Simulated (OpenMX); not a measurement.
# AlNi (P1) in OpenMX: convergence with criterion

Aim: find how far criterion must go before the results for AlNi settle, at PBE. This setting moves, with any that are tied to it; all else stays.

All numbers are computed with OpenMX 3.8.5; they aren't measurements. Logs are shortened: lines on timing, memory, paths and dates and some standing lists are left out, and cuts for length are marked.

### Step 1. The cell of the first run

The typed cell holds 2 atoms: a = 2.881 Å, b = 2.881 Å, c = 2.881 Å, α = 90.00°, β = 90.00°, γ = 90.00°.

The cell isn't the ideal one: atoms moved at random, drawn with an rms of 0.05 Å.

### Step 2. With criterion 1.0e-3

File AlNi.dat:

```
System.CurrrentDirectory             ./
System.Name                          AlNi
DATA.PATH                            ./DFT_DATA13
level.of.stdout                      1
level.of.fileout                     0
Species.Number                       2
<Definition.of.Atomic.Species
  Ni  Ni6.0H-s2p2d1          Ni_PBE13H
  Al  Al7.0-s2p1d1           Al_PBE13
Definition.of.Atomic.Species>

Atoms.Number                         2
Atoms.SpeciesAndCoordinates.Unit     Ang
<Atoms.SpeciesAndCoordinates
    1  Ni    1.4426665120    1.4353314860    1.4742105810   9.500  8.500
    2  Al   -0.0037280140    0.0315555930    0.0090895550   1.500  1.500
Atoms.SpeciesAndCoordinates>

Atoms.UnitVectors.Unit               Ang
<Atoms.UnitVectors
     2.8810000000    0.0000000000    0.0000000000
     0.0000000000    2.8810000000    0.0000000000
     0.0000000000    0.0000000000    2.8810000000
Atoms.UnitVectors>

scf.XcType                           GGA-PBE
scf.SpinPolarization                 on
scf.ElectronicTemperature            580.226
scf.energycutoff                     500.0
scf.maxIter                          160
scf.EigenvalueSolver                 band
scf.Kgrid                            7 7 7
scf.Mixing.Type                      rmm-diisk
scf.Init.Mixing.Weight               0.01
scf.Min.Mixing.Weight                0.001
scf.Max.Mixing.Weight                0.2
scf.Mixing.History                   40
scf.Mixing.StartPulay                15
scf.criterion                        1.0e-3
scf.stress.tensor                    on
MD.Type                              nomd
```

Potentials or basis: OpenMX 2013 PBE set, Ni6.0H-s2p2d1, Al7.0-s2p1d1, grid cutoff 500 Ry.

Run with:

```
$ openmx AlNi.dat -nt 1 > AlNi.std
```

AlNi.out:

```text
Required cutoff energy (Ryd) for 3D-grids = 500.0000
      Used cutoff energy (Ryd) for 3D-grids = 532.7648, 532.7648, 532.7648
  Num. of grids of a-, b-, and c-axes = 40, 40, 40

  Num.Grid1.    40
  Num.Grid2.    40
  Num.Grid3.    40

  Cell_Volume =    161.371294236690 (Bohr^3)
  GridVol     =      0.002521426472 (Bohr^3)
  Cell vectors (bohr) of the grid cell (gtv)
    gtv_a =  0.136107514327,  0.000000000000,  0.000000000000
    gtv_b =  0.000000000000,  0.136107514327,  0.000000000000
    gtv_c =  0.000000000000,  0.000000000000,  0.136107514327
    |gtv_a| =  0.136107514327
    |gtv_b| =  0.136107514327
    |gtv_c| =  0.136107514327

***********************************************************

***********************************************************
                  SCF history at MD= 1
***********************************************************

   SCF=   1  NormRD=  1.000000000000  Uele= -28.657230647155
   SCF=   2  NormRD=  4.925770778987  Uele= -28.612075092223
   SCF=   3  NormRD=  4.916102798596  Uele= -28.608040474729
   SCF=   4  NormRD=  3.342183223846  Uele= -27.813176501854
   SCF=   5  NormRD=  2.765359237094  Uele= -27.758085886960
   SCF=   6  NormRD=  2.302837396712  Uele= -27.763727311809
   SCF=   7  NormRD=  1.928208306656  Uele= -27.768097388465
   SCF=   8  NormRD=  1.622225441449  Uele= -27.771012328569
   SCF=   9  NormRD=  1.369561521033  Uele= -27.772863873652
   SCF=  10  NormRD=  1.159640477495  Uele= -27.774093087925
   SCF=  11  NormRD=  0.984753804650  Uele= -27.774977338351
   SCF=  12  NormRD=  0.838788485686  Uele= -27.775662480208
   SCF=  13  NormRD=  0.716675802574  Uele= -27.776218673825
   SCF=  14  NormRD=  0.614187006224  Uele= -27.776679295365
   SCF=  15  NormRD=  0.370089312455  Uele= -27.777062284939
   SCF=  16  NormRD=  0.089693100352  Uele= -27.779255260714
   SCF=  17  NormRD=  0.043012847932  Uele= -27.780772912710
   SCF=  18  NormRD=  0.024763269583  Uele= -27.771129686352
   SCF=  19  NormRD=  0.013712254961  Uele= -27.778311269667
   SCF=  20  NormRD=  0.004396638383  Uele= -27.778993986320

***********************************************************
        Total energy (Hartree) at MD = 1
***********************************************************

  Uele.        -27.778993986320

  Ukin.         85.063654437346
  UH0.       -1182.017272293233
  UH1.           0.008599674266
  Una.         -72.953551328117
  Unl.         -17.530092833107
  Uxc0.        -10.022340216999
  Uxc1.        -10.022351248630
  Ucore.      1037.362529390272
  Uhub.          0.000000000000
  Ucs.           0.000000000000
  Uzs.           0.000000000000
  Uzo.           0.000000000000
  Uef.           0.000000000000
  UvdW           0.000000000000
  Utot.       -170.110824418202

  Note:
[... 19 lines left out ...]
  (see also PRB 72, 045121(2005) for the energy contributions)

  Chemical potential (Hartree)      -0.214536122662

***********************************************************
           Eigenvalues (Hartree) of SCF KS-eq.
***********************************************************

   Chemical Potential (Hatree) =  -0.21453612266197
   Number of States            =  20.99999999999999
   Eigenvalues
              Up-spin           Down-spin

   kloop=0
   k1=  -0.42857 k2=  -0.42857 k3=  -0.42857

    1   -4.01521921337627  -4.01521038105867
    2   -2.56384618188707  -2.56383450768641
    3   -2.56374365162606  -2.56373198964192
    4   -2.56367782173485  -2.56366613623612
    5   -0.38389405828335  -0.38373696650083
    6   -0.36936248893559  -0.36922958109605
[... 9 lines left out ...]
   16    0.02406397910107   0.02429756295865
   17    0.22506492805956   0.22521389111131
   [... 6 higher levels ...]

   kloop=1
   k1=  -0.42857 k2=  -0.42857 k3=  -0.28571

    1   -4.01576553859775  -4.01575670342733
    2   -2.56326479165569  -2.56325311108228
    3   -2.56316216332938  -2.56315047711642
    4   -2.56249945390044  -2.56248787038914
    5   -0.40376981286209  -0.40358202963541
    6   -0.36238333986074  -0.36224281669586
[... 9 lines left out ...]
   16    0.12569997950196   0.12595516388841
   17    0.43862671040995   0.43877782551315
   [... 6 higher levels ...]

   [... 169 further k-points ...]

   kloop=171
   k1=   0.00000 k2=  -0.00000 k3=   0.00000

    1   -4.01536098365780  -4.01535210821747
    2   -2.55940689186088  -2.55939540325225
    3   -2.55935436479287  -2.55934290760969
    4   -2.55933577708063  -2.55932429826582
    5   -0.63326840064794  -0.63300274752555
    6   -0.34078826841517  -0.34069802566088
[... 9 lines left out ...]
   16    0.56230239038451   0.56255984130647
   17    0.56233771575640   0.56259509034423
   [... 6 higher levels ...]

***********************************************************
                   Mulliken populations
***********************************************************

  Total spin moment (muB)   0.001335976

                    Up spin      Down spin     Sum           Diff
      1   Ni      9.079545654  9.079860647  18.159406301  -0.000314993
      2   Al      1.421122334  1.419471365   2.840593699   0.001650969

 Sum of MulP: up   =    10.50067 down          =    10.49933
              total=    21.00000 ideal(neutral)=    21.00000

  Decomposed Mulliken populations

    1   Ni          Up spin      Down spin     Sum           Diff
            multiple
  s           0    0.999232486  0.999230861   1.998463347   0.000001625
   sum over m      0.999232486  0.999230861   1.998463347   0.000001625
  s           1    0.436472527  0.436476001   0.872948528  -0.000003473
   sum over m      0.436472527  0.436476001   0.872948528  -0.000003473
   sum over m+mul  1.435705013  1.435706862   2.871411875  -0.000001849
  px          0    0.999000462  0.998999474   1.997999936   0.000000989
  py          0    0.999000486  0.998999496   1.997999982   0.000000989
  pz          0    0.999000449  0.998999460   1.997999909   0.000000989
   sum over m      2.997001397  2.996998430   5.993999827   0.000002967
  px          1    0.055759918  0.055736718   0.111496636   0.000023200
  py          1    0.055802294  0.055778994   0.111581288   0.000023300
  pz          1    0.055778249  0.055755007   0.111533256   0.000023242
   sum over m      0.167340461  0.167270719   0.334611181   0.000069742
   sum over m+mul  3.164341858  3.164269149   6.328611007   0.000072709
  d3z^2-r^2   0    0.887462449  0.887524147   1.774986596  -0.000061698
  dx^2-y^2    0    0.887463618  0.887525267   1.774988885  -0.000061649
  dxy         0    0.901527530  0.901615024   1.803142553  -0.000087494
  dxz         0    0.901492659  0.901580244   1.803072904  -0.000087585
  dyz         0    0.901552527  0.901639954   1.803192481  -0.000087427
   sum over m      4.479498783  4.479884636   8.959383419  -0.000385853
   sum over m+mul  4.479498783  4.479884636   8.959383419  -0.000385853

    2   Al          Up spin      Down spin     Sum           Diff
            multiple
  s           0    0.375733837  0.375616409   0.751350246   0.000117428
   sum over m      0.375733837  0.375616409   0.751350246   0.000117428
  s           1   -0.006794539 -0.006817639  -0.013612178   0.000023099
   sum over m     -0.006794539 -0.006817639  -0.013612178   0.000023099
   sum over m+mul  0.368939298  0.368798771   0.737738068   0.000140527
  px          0    0.280505210  0.280184843   0.560690053   0.000320367
  py          0    0.280557229  0.280236392   0.560793621   0.000320838
  pz          0    0.280528456  0.280207886   0.560736342   0.000320569
   sum over m      0.841590895  0.840629121   1.682220016   0.000961774
   sum over m+mul  0.841590895  0.840629121   1.682220016   0.000961774
  d3z^2-r^2   0    0.048885700  0.048812469   0.097698169   0.000073231
  dx^2-y^2    0    0.048882437  0.048809201   0.097691639   0.000073236
  dxy         0    0.037609777  0.037475702   0.075085479   0.000134075
  dxz         0    0.037586028  0.037452059   0.075038087   0.000133969
  dyz         0    0.037628200  0.037494042   0.075122241   0.000134158
   sum over m      0.210592142  0.210043473   0.420635614   0.000548669
   sum over m+mul  0.210592142  0.210043473   0.420635614   0.000548669

***********************************************************
       xyz-coordinates (Ang) and forces (Hartree/Bohr)
***********************************************************

<coordinates.forces
  2
    1    Ni     1.44267   1.43533   1.47421  -0.000767370749  0.004690014402 -0.003472032366
    2    Al    -0.00373   0.03156   0.00909   0.000791415280 -0.004899588888  0.003295539740
coordinates.forces>

***********************************************************
       Fractional coordinates of the final structure
***********************************************************

     1     Ni     0.50075200000000   0.49820600000000   0.51170100000000
     2     Al     0.99870600000000   0.01095300000000   0.00315500000000
```

Run time: 75 s. Hardware: 1 thread of Arm Neoverse V2, shared host; peak memory 0.92 GiB.

What came out:

```
Free energy            : -4628.9572 eV
Pressure               : 7.5 GPa
Largest force          : 0.306 eV/Å
Band gap on the k mesh : none (metal or under the smearing width)
Net moment             : 0.00 μB per cell
Mulliken charges       : Ni -0.16; Al +0.16 e
```

### Step 3. With criterion 1.0e-4

Edit AlNi.dat of step 2 so:

```diff
@@ -38,3 +38,3 @@
 scf.Mixing.StartPulay                15
-scf.criterion                        1.0e-3
+scf.criterion                        1.0e-4
 scf.stress.tensor                    on
```

Potentials or basis: OpenMX 2013 PBE set, Ni6.0H-s2p2d1, Al7.0-s2p1d1, grid cutoff 500 Ry.

Run with:

```
$ openmx AlNi.dat -nt 1 > AlNi.std
```

Run time: 79 s. Hardware: 1 thread of Arm Neoverse V2, shared host; peak memory 0.92 GiB.

Results:

```
Free energy            : -4628.9595 eV
Pressure               : 7.5 GPa
Largest force          : 0.306 eV/Å
Band gap on the k mesh : none (metal or under the smearing width)
Net moment             : 0.00 μB per cell
Mulliken charges       : Ni -0.16; Al +0.16 e
```

### Step 4. With criterion 1.0e-5

Edit AlNi.dat of step 3 so:

```diff
@@ -38,3 +38,3 @@
 scf.Mixing.StartPulay                15
-scf.criterion                        1.0e-4
+scf.criterion                        1.0e-5
 scf.stress.tensor                    on
```

Run with:

```
$ openmx AlNi.dat -nt 1 > AlNi.std
```

Run time: 82 s. Hardware: 1 thread of Arm Neoverse V2, shared host; peak memory 0.92 GiB.

Results:

| Quantity | Value |
| --- | --- |
| Free energy | -4628.9595 eV |
| Pressure | 7.5 GPa |
| Largest force | 0.306 eV/Å |
| Band gap on the k mesh | none (metal or under the smearing width) |
| Net moment | 0.00 μB per cell |
| Mulliken charges | Ni -0.16; Al +0.16 e |

### Step 5. With criterion 1.0e-6

Edit AlNi.dat of step 4 so:

```diff
@@ -38,3 +38,3 @@
 scf.Mixing.StartPulay                15
-scf.criterion                        1.0e-5
+scf.criterion                        1.0e-6
 scf.stress.tensor                    on
```

Run with:

```
$ openmx AlNi.dat -nt 1 > AlNi.std
```

It took 82 s on 1 thread of Arm Neoverse V2, shared host; peak memory 0.92 GiB.

Results:

```
Free energy            : -4628.9595 eV
Pressure               : 7.5 GPa
Largest force          : 0.306 eV/Å
Band gap on the k mesh : none (metal or under the smearing width)
Net moment             : 0.00 μB per cell
Mulliken charges       : Ni -0.16; Al +0.16 e
```

### Step 6. With criterion 1.0e-7

Edit AlNi.dat of step 5 so:

```diff
@@ -38,3 +38,3 @@
 scf.Mixing.StartPulay                15
-scf.criterion                        1.0e-6
+scf.criterion                        1.0e-7
 scf.stress.tensor                    on
```

Potentials or basis: OpenMX 2013 PBE set, Ni6.0H-s2p2d1, Al7.0-s2p1d1, grid cutoff 500 Ry.

Run with:

```
$ openmx AlNi.dat -nt 1 > AlNi.std
```

Run time: 84 s. Hardware: 1 thread of Arm Neoverse V2, shared host; peak memory 0.92 GiB.

Results:

* Free energy: -4628.9595 eV
* Pressure: 7.5 GPa
* Largest force: 0.306 eV/Å
* Band gap on the k mesh: none (metal or under the smearing width)
* Net moment: 0.00 μB per cell
* Mulliken charges: Ni -0.16; Al +0.16 e

### Step 7. With criterion 1.0e-8

Edit AlNi.dat of step 6 so:

```diff
@@ -38,3 +38,3 @@
 scf.Mixing.StartPulay                15
-scf.criterion                        1.0e-7
+scf.criterion                        1.0e-8
 scf.stress.tensor                    on
```

Run with:

```
$ openmx AlNi.dat -nt 1 > AlNi.std
```

Wall time 95 s (1 thread of Arm Neoverse V2, shared host); peak memory 0.92 GiB.

What came out:

| Property | Result |
| --- | --- |
| Free energy | -4628.9595 eV |
| Pressure | 7.5 GPa |
| Largest force | 0.306 eV/Å |
| Band gap on the k mesh | none (metal or under the smearing width) |
| Net moment | 0.00 μB per cell |
| Mulliken charges | Ni -0.16; Al +0.16 e |

### Step 8. With criterion 1.0e-9

Edit AlNi.dat of step 7 so:

```diff
@@ -38,3 +38,3 @@
 scf.Mixing.StartPulay                15
-scf.criterion                        1.0e-8
+scf.criterion                        1.0e-9
 scf.stress.tensor                    on
```

Run with:

```
$ openmx AlNi.dat -nt 1 > AlNi.std
```

Wall time 96 s (1 thread of Arm Neoverse V2, shared host); peak memory 0.92 GiB.

What came out:

```yaml
Free_energy: -4628.9595 eV
Pressure: 7.5 GPa
Largest_force: 0.306 eV/Å
Band_gap_on_the_k_mesh: none (metal or under the smearing width)
Net_moment: 0.00 μB per cell
Mulliken_charges: Ni -0.16; Al +0.16 e
```

### Step 9. With criterion 1.0e-10

Edit AlNi.dat of step 8 so:

```diff
@@ -38,3 +38,3 @@
 scf.Mixing.StartPulay                15
-scf.criterion                        1.0e-9
+scf.criterion                        1.0e-10
 scf.stress.tensor                    on
```

Potentials or basis: OpenMX 2013 PBE set, Ni6.0H-s2p2d1, Al7.0-s2p1d1, grid cutoff 500 Ry.

Run with:

```
$ openmx AlNi.dat -nt 1 > AlNi.std
```

It took 100 s on 1 thread of Arm Neoverse V2, shared host; peak memory 0.92 GiB.

Results (log left out):

```yaml
Free_energy: -4628.9595 eV
Pressure: 7.5 GPa
Largest_force: 0.306 eV/Å
Band_gap_on_the_k_mesh: none (metal or under the smearing width)
Net_moment: 0.00 μB per cell
Mulliken_charges: Ni -0.16; Al +0.16 e
```

### Step 10. The series at a glance

```
criterion  energy less the tightest run, at zero smearing (meV/atom)  SCF cycles  CPU time (s)  peak memory (GiB)
   1.0e-3                                                       1.19          20            75               0.92
   1.0e-4                                                       0.00          22            79               0.92
   1.0e-5                                                       0.00          23            82               0.92
   1.0e-6                                                       0.00          23            82               0.92
   1.0e-7                                                       0.00          24            84               0.92
   1.0e-8                                                       0.00          28            95               0.92
   1.0e-9                                                       0.00          29            96               0.92
  1.0e-10                                                       0.00          31           100               0.92
```

Against the tightest run, the energy stays within 1 meV/atom from 1.0e-4 on. The tightest run that finished is the yardstick and may itself not be fully converged.

Caveats: the transition metal has a single d function, too few for pressures, volumes and moments; the basis of atomic orbitals isn't converged, which shifts pressures, moduli and gaps.
